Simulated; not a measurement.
This is a relaxation of cell and atoms with a PAW code on Cu2O (Pn-3m) from a database of computed structures; the level of theory is r2SCAN+rVV10. It starts from the PBEsol minimum.

Input file:
```yaml
crystal:
  lattice:
    - [4.2228967997, 0.0, 0.0]
    - [0.0, 4.2228967997, 0.0]
    - [0.0, 0.0, 4.2228967997]
  atoms:
    - { symbol: Cu, position: [0.25, 0.25, 0.75] }
    - { symbol: Cu, position: [0.75, 0.25, 0.25] }
    - { symbol: Cu, position: [0.25, 0.75, 0.25] }
    - { symbol: Cu, position: [0.75, 0.75, 0.75] }
    - { symbol: O, position: [0.5, 0.5, 0.5] }
    - { symbol: O, position: [0.0, 0.0, 0.0] }
kpoints:
  mp_grid: { grid: [6, 6, 6] }
hamiltonian:
  xc: r2scan
  dispersion: rvv10
scf:
  occupations: { method: fermi_dirac, width: 0.03 }
relax:
  f_tol: 0.01
  cell: {}
  max_steps: 120
output:
  write_density: true
  write_potential: true
  elf: true
  volumetric_format: npy
```

Command: `dft run input.yaml --threads 2 --pin off --max-ram 2211MiB --backend cpu --events-out ev --progress --plain --runs-dir out`. It took 31 s on 2 threads of Intel(R) Xeon(R) Platinum 8259CL CPU @ 2.50GHz (Skylake/Cascade Lake) (shared host), load about 0.1 per core; peak host memory 0.71 GiB.

Main lines of the log:
```
Functional definition: r2SCAN+rVV10
Crystal: 6 atoms, lattice volume = 75.306 Å³
Basis set: ecut = 500 eV, 1935 PW (Γ)
Bands: 53, of which v1, the nominal top of the filled ones, is band 44 counted from 1 (43 counted from 0)
Symmetry: 48 space group operations
Space group: Pn-3m (ITA 224)
k-points: 20 of 216
rVV10 density: all electrons in the spheres
SCF iter   1: HF=-27655.031751 eV  Δρ=3.12e-2  dr2=4.23e-1
preconditioner: auto → Resta (q_TF=auto, 2.800 Å⁻¹)  ε∞=9.6  [insulator: Δε(μ)=0.800 eV  σ=0.030 eV  ℏωp=32.0 eV]
SCF iter   2: HF=-27655.047115 eV  Δρ=1.59e-2  dr2=9.32e-2
SCF iter   3: HF=-27655.007111 eV  Δρ=6.82e-3  dr2=2.42e-2
SCF iter   4: HF=-27655.002691 eV  Δρ=1.16e-3  dr2=7.07e-4
SCF iter   5: HF=-27655.003215 eV  Δρ=6.21e-4  dr2=1.54e-4
SCF iter   6: HF=-27655.003247 eV  Δρ=2.59e-4  dr2=3.18e-5
SCF iter   7: HF=-27655.003239 eV  Δρ=6.50e-5  dr2=3.34e-6
SCF iter   8: HF=-27655.003240 eV  Δρ=1.78e-5  dr2=2.03e-7
SCF iter   9: HF=-27655.003240 eV  Δρ=2.32e-6  dr2=4.20e-9
SCF 1 converged in 9 iterations: F = -27655.003240 eV  dr2 = 4.20e-9
relax step 1: F+E_penalty+E_count = -27655.00323978 eV  P = +0.615 GPa  Ω = 75.306 Å³
SCF 2 converged in 5 iterations: F = -27655.003583 eV  dr2 = 1.53e-7
relax step 2: F+E_penalty+E_count = -27655.00358304 eV  P = +0.321 GPa  Ω = 75.470 Å³
SCF 3 converged in 7 iterations: F = -27655.003617 eV  dr2 = 2.53e-9
relax step 3: F+E_penalty+E_count = -27655.00361692 eV  P = +0.003 GPa  Ω = 75.651 Å³
SCF 4 converged in 6 iterations: F = -27655.003796 eV  dr2 = 7.77e-12
relax step 4: F+E_penalty+E_count = -27655.00379624 eV  P = +0.005 GPa  Ω = 75.651 Å³  (SCF on a basis re-selected at this cell)
Free energy (F): -27655.003796 eV
Fermi energy:    11.593726 eV
--- Per-component energies (eV) ---
  E_band       = -1917.567673
  E_kinetic    = 1547.391934
  E_local      = -19633.101637
  E_nonlocal   = 1696.344964
  E_hartree    = 8591.027765
  E_xc         = -470.227410
  E_vxc        = -695.787318
  E_paw        = -7046.056931
  E_vpaw       = -2062.170883
  E_vtau       = 47.697555
  E_ewald      = -12339.116091
  E_core_change = -1.268314
--- Forces (eV/Å), atoms counted from 1 ---
  atom   1  Cu      0.00000      0.00000      0.00000
  atom   2  Cu      0.00000      0.00000      0.00000
  atom   3  Cu      0.00000      0.00000      0.00000
  atom   4  Cu      0.00000      0.00000      0.00000
  atom   5  O       0.00000      0.00000      0.00000
  atom   6  O       0.00000      0.00000      0.00000
--- Stress (GPa, compression-positive) ---
        0.004892       0.000000       0.000000
        0.000000       0.004892       0.000000
        0.000000       0.000000       0.004892
  P = ⅓ Tr σ = 0.0049 GPa (0.049 kbar)
--- Relaxed structure (3 steps of the walk, 3 accepted, 1 SCFs on fresh bases) ---
  F+E_penalty+E_count = -27655.00379624 eV
  cell:  # Å, volume = 75.6506 Å³
    - [4.229323, 0.000000, 0.000000]
    - [0.000000, 4.229323, 0.000000]
    - [0.000000, 0.000000, 4.229323]
  atoms:
    - { symbol: Cu, position: [0.250000, 0.250000, 0.750000] }
    - { symbol: Cu, position: [0.750000, 0.250000, 0.250000] }
    - { symbol: Cu, position: [0.250000, 0.750000, 0.250000] }
    - { symbol: Cu, position: [0.750000, 0.750000, 0.750000] }
    - { symbol: O, position: [0.500000, 0.500000, 0.500000] }
    - { symbol: O, position: [0.000000, 0.000000, 0.000000] }
```

Planar averages along the third cell vector, from rho_z.tsv and v_z.tsv (valence density with its augmentation; electrostatic potential energy of an electron, of which only differences have a meaning):
```tsv
z (Å)	ρ (e/Å³)	v_es (eV)
0.00	0.503	8.93
0.12	0.493	8.87
0.23	0.474	8.49
0.35	0.477	7.65
0.59	0.787	5.08
0.70	1.259	3.79
0.82	1.972	2.62
0.94	2.695	1.87
1.06	3.012	1.63
1.17	2.695	1.87
1.29	1.972	2.62
1.41	1.259	3.79
1.64	0.555	6.41
1.76	0.477	7.65
1.88	0.474	8.49
2.00	0.493	8.87
2.11	0.503	8.93
2.23	0.493	8.87
2.35	0.474	8.49
2.47	0.477	7.65
2.70	0.787	5.08
2.82	1.259	3.79
2.94	1.972	2.62
3.05	2.695	1.87
3.17	3.012	1.63
3.29	2.695	1.87
3.41	1.972	2.62
3.52	1.259	3.79
3.76	0.555	6.41
3.88	0.477	7.65
3.99	0.474	8.49
4.11	0.493	8.87
```

In 3 steps the volume changed by +0.5 %; between the first SCF and the last, each on a basis chosen for its cell, the energy fell by 0.1 meV an atom. At the end: it is cubic, Pn-3m (No. 224); a = 4.229 Å in the conventional setting, 12.61 Å³ an atom. Cu has 2 O at 1.83 Å; O has 4 Cu at 1.83 Å.

Calculated for a static, non-magnetic cell.
